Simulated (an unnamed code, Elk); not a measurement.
# LaS: Fourier components of the all-electron density

```xyz
2
Lattice="0.0000 2.9416 2.9416 2.9416 0.0000 2.9416 2.9416 2.9416 0.0000" Properties=species:S:1:pos:R:3 pbc="T T T"
La    0.0000    0.0000    0.0000
S     2.9416    2.9416    2.9416
```

Atoms are numbered in the order listed.

Conventional cell: a = 5.883 Å, b = 5.883 Å, c = 5.883 Å, α = 90.00°, β = 90.00°, γ = 90.00°. Around La (atom 1) lie 6 S at 2.94 Å. Around S (atom 2) lie 6 La at 2.94 Å.

Structure from Materials Project entry mp-2350 (possibly hypothetical), not relaxed further.

No spin–orbit coupling, which matters for the heavy atoms here.

Theory: DFT, PBE, all-electron APW+lo, Dirac cores, scalar-relativistic bands (Elk 11.2.3 with local patches).

Numerical set-up: a Γ-centred 10×10×10 k mesh, Fermi–Dirac smearing of 0.0816 eV, R·Kmax = 8 on the mean sphere radius, lmax = 10, no spin polarisation; local orbitals for empty d or f shells were added to the species files; the unnamed code's LAPW agrees with Elk's plain run of this crystal in finding no gap (where the two part, Elk's levels and gaps are left out).

|F| is in electrons for the cell listed above (2 atoms), for atoms at rest (no thermal factor, no anomalous dispersion); h k l refer to that cell's reciprocal vectors, one member of each set of equal d and |F|.

```csv
h k l,count,d (Å),sin θ/λ (1/Å),F modulus (e)
0 1 0,8,3.3967,0.147,35.93
0 1 1,6,2.9416,0.170,?
2 1 1,12,2.0800,0.240,52.82
0 1 2,24,1.7739,0.282,30.99
2 0 0,8,1.6983,0.294,48.61
0 2 2,6,1.4708,0.340,45.61
1 -2 0,24,1.3497,0.370,27.61
1 2 3,24,1.3155,0.380,43.30
2 3 3,24,1.2009,0.416,41.41
3 1 3,24,1.1322,0.442,25.21
0 3 0,8,1.1322,0.442,25.25
2 2 4,12,1.0400,0.481,?
2 -2 -1,48,0.9944,0.503,23.44
3 -1 0,24,0.9805,0.510,37.12
3 3 0,6,0.9805,0.510,37.09
3 4 1,24,0.9302,0.538,35.95
4 3 4,24,0.8972,0.557,22.02
0 2 4,24,0.8869,0.564,?
4 0 0,8,0.8492,0.589,33.92
5 2 2,24,0.8238,0.607,20.84
```

Task: Fill in the row 0 2 4.

Result: |F| = 34.89 e.

Task: Fill in the row 2 2 4.

Result: |F| = 38.39 e.

Task: Fill in the row 0 1 1.

Result: |F| = 59.38 e.

Task: What is F(000)?

Result: The number of electrons in the cell, 73.

Wall times with 2 atoms in the input: unnamed code, 13 s on one thread (processor not recorded). Time covers all that its run computed. Some hosts were shared with other jobs. The unnamed code was a development build.
